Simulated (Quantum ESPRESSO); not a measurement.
# SiO2 (Ima2) in Quantum ESPRESSO: further runs, part 2 of 2

Quantum ESPRESSO 7.5. Earlier steps stand in the parts before.

## 4. Single point, PBEsol, 16.12 Å³/atom

pw.in

```
&CONTROL
  calculation = 'scf'
  prefix = 'pwscf'
  outdir = './tmp'
  pseudo_dir = './pseudo'
  tprnfor = .true.
  tstress = .true.
  disk_io = 'nowf'
/
&SYSTEM
  ibrav = 0
  nat = 12
  ntyp = 2
  ecutwfc = 45
  ecutrho = 360
  nbnd = 43
  occupations = 'smearing'
  smearing = 'fd'
  degauss = 0.00367493
/
&ELECTRONS
  conv_thr = 2.4d-09
  electron_maxstep = 120
  mixing_beta = 0.5
/
ATOMIC_SPECIES
Si    28.0850 si_pbesol_v1.uspp.F.UPF
O     15.9990 o_pbesol_v1.2.uspp.F.UPF
CELL_PARAMETERS angstrom
  -5.0394577527    3.9251738133    2.4447560293
   5.0394577527   -3.9251738133    2.4447560293
   5.0394577527    3.9251738133   -2.4447560293
ATOMIC_POSITIONS crystal
Si     0.1434000000    0.8981700000    0.0415700000
Si     0.8566000000    0.1018300000    0.9584300000
Si     0.1434000000    0.6018300000    0.7452300000
Si     0.8566000000    0.3981700000    0.2547700000
O      0.9056900000    0.9056900000    0.0000000000
O      0.9056900000    0.4056900000    0.5000000000
O      0.0339000000    0.7084300000    0.8254700000
O      0.8829600000    0.2084300000    0.1745300000
O      0.1246400000    0.7359000000    0.2300800000
O      0.5058200000    0.8945600000    0.7699200000
O      0.1246400000    0.3945600000    0.8887400000
O      0.5058200000    0.2359000000    0.1112600000
K_POINTS automatic
5 5 5 0 0 0
```

Command:

```bash
OMP_NUM_THREADS=1 mpirun -n 2 pw.x -nk 2 -in pw.in > pw.out
```

The run converged. Its results:

```yaml
Free_energy: -4046.0269 eV
Pressure: 7.7 GPa
Largest_force: 0.824 eV/Å
Band_gap_on_the_k_mesh: 5.97 eV, indirect (least direct gap 6.25 eV)
```

Caveat: an odd mesh through Γ misses points on the zone boundary, where band edges often lie.

## 5. Single point, PBEsol, 16.46 Å³/atom

Changes to pw.in since step 4:

```diff
@@ -29,5 +29,5 @@
 CELL_PARAMETERS angstrom
-  -5.0394577527    3.9251738133    2.4447560293
-   5.0394577527   -3.9251738133    2.4447560293
-   5.0394577527    3.9251738133   -2.4447560293
+  -5.0742137320    3.9522448329    2.4616169485
+   5.0742137320   -3.9522448329    2.4616169485
+   5.0742137320    3.9522448329   -2.4616169485
 ATOMIC_POSITIONS crystal
```

Command:

```bash
OMP_NUM_THREADS=1 mpirun -n 2 pw.x -nk 2 -in pw.in > pw.out
```

It converged, with:

```yaml
Free_energy: -4046.1789 eV
Pressure: 4.3 GPa
Largest_force: 0.544 eV/Å
Band_gap_on_the_k_mesh: 5.88 eV, indirect (least direct gap 6.15 eV)
```

Caveat: an odd mesh through Γ misses points on the zone boundary, where band edges often lie.

## 6. Single point, PBEsol, 16.79 Å³/atom

Changes to pw.in since step 5:

```diff
@@ -29,5 +29,5 @@
 CELL_PARAMETERS angstrom
-  -5.0742137320    3.9522448329    2.4616169485
-   5.0742137320   -3.9522448329    2.4616169485
-   5.0742137320    3.9522448329   -2.4616169485
+  -5.1085000000    3.9789500000    2.4782500000
+   5.1085000000   -3.9789500000    2.4782500000
+   5.1085000000    3.9789500000   -2.4782500000
 ATOMIC_POSITIONS crystal
```

Potentials or basis: GBRV 1.5 PBEsol.

Command:

```bash
OMP_NUM_THREADS=1 mpirun -n 2 pw.x -nk 2 -in pw.in > pw.out
```

The run converged. Its results:

- Free energy: -4046.2496 eV
- Pressure: 1.2 GPa
- Largest force: 0.286 eV/Å
- Band gap on the k mesh: 5.78 eV, indirect (least direct gap 6.03 eV)

Caveat: an odd mesh through Γ misses points on the zone boundary, where band edges often lie.

## 7. Single point, PBEsol, 17.13 Å³/atom

Changes to pw.in since step 6:

```diff
@@ -29,5 +29,5 @@
 CELL_PARAMETERS angstrom
-  -5.1085000000    3.9789500000    2.4782500000
-   5.1085000000   -3.9789500000    2.4782500000
-   5.1085000000    3.9789500000   -2.4782500000
+  -5.1423321118    4.0053014302    2.4946627300
+   5.1423321118   -4.0053014302    2.4946627300
+   5.1423321118    4.0053014302   -2.4946627300
 ATOMIC_POSITIONS crystal
```

Command:

```bash
OMP_NUM_THREADS=1 mpirun -n 2 pw.x -nk 2 -in pw.in > pw.out
```

Results (log left out):

* Free energy: -4046.2466 eV
* Pressure: -1.6 GPa
* Largest force: 0.393 eV/Å
* Band gap on the k mesh: 5.67 eV, indirect (least direct gap 5.91 eV)

Caveat: an odd mesh through Γ misses points on the zone boundary, where band edges often lie.

## 8. Single point, PBEsol, 17.46 Å³/atom

Changes to pw.in since step 7:

```diff
@@ -29,5 +29,5 @@
 CELL_PARAMETERS angstrom
-  -5.1423321118    4.0053014302    2.4946627300
-   5.1423321118   -4.0053014302    2.4946627300
-   5.1423321118    4.0053014302   -2.4946627300
+  -5.1757248144    4.0313106098    2.5108622925
+   5.1757248144   -4.0313106098    2.5108622925
+   5.1757248144    4.0313106098   -2.5108622925
 ATOMIC_POSITIONS crystal
```

Command:

```bash
OMP_NUM_THREADS=1 mpirun -n 2 pw.x -nk 2 -in pw.in > pw.out
```

It converged, with:

| Quantity | Value |
| --- | --- |
| Free energy | -4046.1771 eV |
| Pressure | -4.1 GPa |
| Largest force | 0.575 eV/Å |
| Band gap on the k mesh | 5.56 eV, indirect (least direct gap 5.79 eV) |

Caveat: an odd mesh through Γ misses points on the zone boundary, where band edges often lie.

## 9. Single point, PBEsol, 17.80 Å³/atom

Changes to pw.in since step 8:

```diff
@@ -29,5 +29,5 @@
 CELL_PARAMETERS angstrom
-  -5.1757248144    4.0313106098    2.5108622925
-   5.1757248144   -4.0313106098    2.5108622925
-   5.1757248144    4.0313106098   -2.5108622925
+  -5.2086921033    4.0569884398    2.5268554772
+   5.2086921033   -4.0569884398    2.5268554772
+   5.2086921033    4.0569884398   -2.5268554772
 ATOMIC_POSITIONS crystal
```

Potentials or basis: GBRV 1.5 PBEsol.

Command:

```bash
OMP_NUM_THREADS=1 mpirun -n 2 pw.x -nk 2 -in pw.in > pw.out
```

It converged, with:

| Item | Value |
| --- | --- |
| Free energy | -4046.0475 eV |
| Pressure | -6.3 GPa |
| Largest force | 0.742 eV/Å |
| Band gap on the k mesh | 5.43 eV, indirect (least direct gap 5.66 eV) |

Caveat: an odd mesh through Γ misses points on the zone boundary, where band edges often lie.

## 10. Equation of state, PBEsol

This step only gathers the single runs of the series.

Results:

```
Equilibrium volume                        : 16.94 Å³/atom
Bulk modulus at fixed shape and positions : 141 GPa
Pressure derivative of the bulk modulus   : 4.1
```

Energy against volume, from the lowest point:
| volume (Å³/atom) | energy (meV/atom) |
| --- | --- |
| 15.784 | 38.75 |
| 16.120 | 18.56 |
| 16.456 | 5.89 |
| 16.791 | 0.00 |
| 17.127 | 0.25 |
| 17.463 | 6.04 |
| 17.799 | 16.84 |

Caveat: the cell was scaled at fixed shape and fractional positions, which overstates the stiffness of a crystal with free parameters, most of all of layers and chains.
